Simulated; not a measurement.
Gradients around a point defect in GaN with Ge replacing Ga

Defect: Ge replacing Ga, cell charge +1, 48 atoms; a supercell of GaN (wurtzite type, P6_3mc) built from a structure deposited in the COD, with the ions relaxed around the defect (PBE).

```
Ge Ga N
1.0
     6.36000    0.00000    0.00000
    -4.77000    8.26188    0.00000
     0.00000    0.00000   10.33200
Ge Ga N
1 23 24
Direct
  0.16663 0.22233 0.00201
  0.16675 0.22233 0.50136
  0.16562 0.55694 0.00282
  0.16695 0.55564 0.50200
  0.16330 0.88620 0.00304
  0.16636 0.88874 0.50196
  0.66925 0.22551 0.00351
  0.66670 0.22229 0.50178
  0.66891 0.55559 0.00308
  0.66636 0.55537 0.50193
  0.66638 0.88691 0.00347
  0.66684 0.88888 0.50186
  0.33437 0.10973 0.25229
  0.33247 0.11103 0.74949
  0.33510 0.44687 0.25222
  0.33305 0.44403 0.74974
  0.33322 0.77775 0.25299
  0.33379 0.77810 0.75096
  0.83027 0.10982 0.25241
  0.83410 0.11110 0.74949
  0.83378 0.44492 0.25343
  0.83363 0.44477 0.75101
  0.83326 0.77761 0.25321
  0.83290 0.77753 0.75111
  0.16664 0.22223 0.18447
  0.16670 0.22226 0.69026
  0.16648 0.55563 0.19033
  0.16727 0.55552 0.69123
  0.16624 0.88869 0.19046
  0.16668 0.88914 0.69119
  0.66691 0.22255 0.19041
  0.66621 0.22165 0.69162
  0.66681 0.55536 0.19056
  0.66584 0.55518 0.69103
  0.66684 0.88881 0.19078
  0.66723 0.88944 0.69098
  0.33301 0.11140 0.43978
  0.32887 0.11420 0.94216
  0.33276 0.44380 0.43965
  0.32800 0.43756 0.94216
  0.33346 0.77790 0.44105
  0.33547 0.77946 0.94020
  0.83416 0.11151 0.43982
  0.84256 0.11443 0.94214
  0.83343 0.44439 0.44134
  0.83403 0.44483 0.93994
  0.83314 0.77758 0.44114
  0.83130 0.77647 0.94014
```

Atoms are numbered from 1 in the order listed; like atoms form one site, named after its first atom.

The defect sits at fractional position (0.1666, 0.2223, 0.0020).

Computed with an electronic-structure code: DFT, PBE, plane waves and PAW (field gradients read without the response of the frozen cores, which leaves them typically 4 to 6 % off), scalar-relativistic, 420 eV cutoff, Γ-centred 4×3×3 k-points, Fermi–Dirac smearing 0.01 eV, cell charge +1.

V_zz is the principal component of the electric field gradient with the largest magnitude, η = (V_xx − V_yy)/V_zz and C_Q = eQV_zz/h.

Moments used: Q(73Ge) = -196.0 mb; Q(14N) = 20.44 mb; Q(69Ga) = 171.0 mb.

Problem. What gradients do the nuclei at and around the defect feel?

Solution. The run is not spin-polarised.

```
site  atoms alike  distance (Å)  to the next image (Å)  V_zz (10²¹ V/m²)     η  C_Q (MHz)
  Ge            1          0.00                   6.36             -0.46  0.31       2.17
 N40            1          1.88                   6.63              2.60  0.07       1.29
 N25            1          1.89                   6.63              2.68  0.02       1.32
 N44            1          1.89                   4.93              2.61  0.17       1.29
 N38            1          1.89                   4.93              2.61  0.20       1.29
 Ga7            1          3.18                   3.18             -3.21  0.23      -13.3
Ga15            1          3.18                   7.09              2.95  0.15       12.2
Ga13            1          3.18                   5.49              2.74  0.18       11.3
Ga19            1          3.18                   5.49              2.77  0.18       11.4
 Ga6            1          6.07                   6.07              0.80  0.78       3.31
 N41            1          6.65                   6.65              0.11  0.51      0.053
```

The nearest sites are listed, then the nearest (where missing) and the farthest of each element: 11 of 48 sites, with |V_zz| up to 3.85 on the others.

In the pure host the sites of Ga and N aren't cubic and carry a gradient already, which isn't given here, so their values aren't the defect's effect alone.

The impurity has 4 N at 1.88–1.89 Å.

The defect repeats with the cell of 48 atoms, so it feels its images. Ga7, Ga6 and N41 lie about as near to a second image as to the first, so V_zz and η there (zeros too) aren't those beside a lone defect. The shape of the repeated cell lowers the symmetry of the defect's site from 3m to 1, so η and the spread among like neighbours partly reflect the cell. A uniform background compensates the cell's charge. The cell keeps the host's lattice, and with the defect in it the PBE pressure is 8 GPa (in a charged cell this depends on the convention for the mean potential).

Timing: the run behind this (48 atoms in its input) needed 3.5 min of wall time on 4 threads of Intel Xeon 6975P-C (Granite Rapids), with a peak memory of 4.8 GiB. Command: `dft run input.yaml --threads 4 --pin off --max-ram 8192MiB --backend cpu --events-out ev --progress --plain --runs-dir out`. The machine was shared with other jobs. The program was a development build.
